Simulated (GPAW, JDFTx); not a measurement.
Given: the input of a run of JDFTx 1.7.0 (patched build) on CSO. The cell comes from a database or a generator and needn't be the stable form of this composition.

File CSO.in:

```
lattice \
    6.2247371159    -6.2247371159     0.0000000000 \
    3.5938536494     3.5938536494    -7.1877072991 \
    3.8238978106     3.8238978106     3.8238978106
coords-type Lattice
ion S      0.5410040000     0.5410040000     0.5410040000 1
ion O      0.9914930000     0.9914930000     0.9914930000 1
ion C      0.7977030000     0.7977030000     0.7977030000 1

ion-species pseudo/S.upf
ion-species pseudo/O.upf
ion-species pseudo/C.upf
elec-cutoff 42 336
elec-ex-corr gga-PBEsol
kpoint-folding 7 7 7
elec-smearing Fermi 0.0018374661
elec-n-bands 14
electronic-SCF nIterations 100 energyDiffThreshold 1e-09
electronic-minimize nIterations 30 energyDiffThreshold 1e-7
converge-empty-states yes
forces-output-coords Cartesian

dump-name run.$VAR
dump End Ecomponents EigStats BandEigs Kpoints Forces Stress ElecDensity Dtot KEdensity
```

Potentials or basis: PseudoDojo-SR-PBEsol-0.4.1-standard with smoothed tails.

The run is started by

```sh
$ jdftx -c 1 -i CSO.in -o CSO.out
```

Set up the same calculation for GPAW 26.7.0 (ASE script). Potentials or basis there: PAW data sets generated for this functional, cutoff 800 eV.

As run (cutoffs and basis follow the program's own potentials, and thresholds, step limits or extra output files can differ):

run.py

```python
from ase import Atoms
from ase.dft.bandgap import bandgap
from ase.io import write
from ase.units import Bohr, GPa
from gpaw import GPAW, PW, setup_paths
from gpaw.elf import elf_from_dft_calculation

setup_paths.insert(0, '.')

atoms = Atoms(['S', 'O', 'C'],
              cell=[[3.2939890256, 1.9017854506, 2.0235195782],
                    [-3.2939890256, 1.9017854506, 2.0235195782],
                    [0.0, -3.8035709013, 2.0235195782]],
              scaled_positions=[[0.541004, 0.541004, 0.541004],
                                [0.991493, 0.991493, 0.991493],
                                [0.797703, 0.797703, 0.797703]],
              pbc=True)

calc = GPAW(mode=PW(800),
            xc='PBEsol',
            kpts={'size': (7, 7, 7), 'gamma': True},
            occupations={'name': 'fermi-dirac', 'width': 0.05},
            nbands=17,
            convergence={'density': 1e-05, 'energy': 1e-05},
            maxiter=150,
            txt='gpaw.txt')
atoms.calc = calc
energy = atoms.get_potential_energy()
forces = atoms.get_forces()
stress = atoms.get_stress()
calc.write('gs.gpw')
write('result.traj', atoms)
print(f'Energy: {energy:.6f} eV')
print('Forces (eV/A):')
print(forces.round(4))
print('Stress (GPa):', (stress / GPa).round(3))
print('Fermi level:', round(calc.get_fermi_level(), 4), 'eV')
print(f'Gap: {bandgap(calc)[0]:.4f} eV, direct: {bandgap(calc, direct=True)[0]:.4f} eV')

# fields on the real-space grid
write('density.cube', atoms, data=calc.get_pseudo_density() * Bohr**3)
write('potential.cube', atoms, data=calc.get_electrostatic_potential())
write('elf.cube', atoms, data=elf_from_dft_calculation(calc).data)
```

Potentials or basis: PAW data sets generated in the run's folder for this functional, pw.

Run with:

```bash
$ gpaw-setup -f PBEsol C O S
$ OMP_NUM_THREADS=1 python run.py
```

Both were run:

|  | JDFTx | GPAW |
| --- | --- | --- |
| Pressure | -0.7 GPa | -0.5 GPa |
| Largest force | 1.052 eV/Å | 0.865 eV/Å |

Pressure is positive in compression.

Wall time with 3 atoms in the input: PBEsol single point in GPAW, 1.9 min on one thread of Intel Xeon at 2.5 GHz (Skylake/Cascade Lake). The hosts were shared with other jobs, which can slow a run.
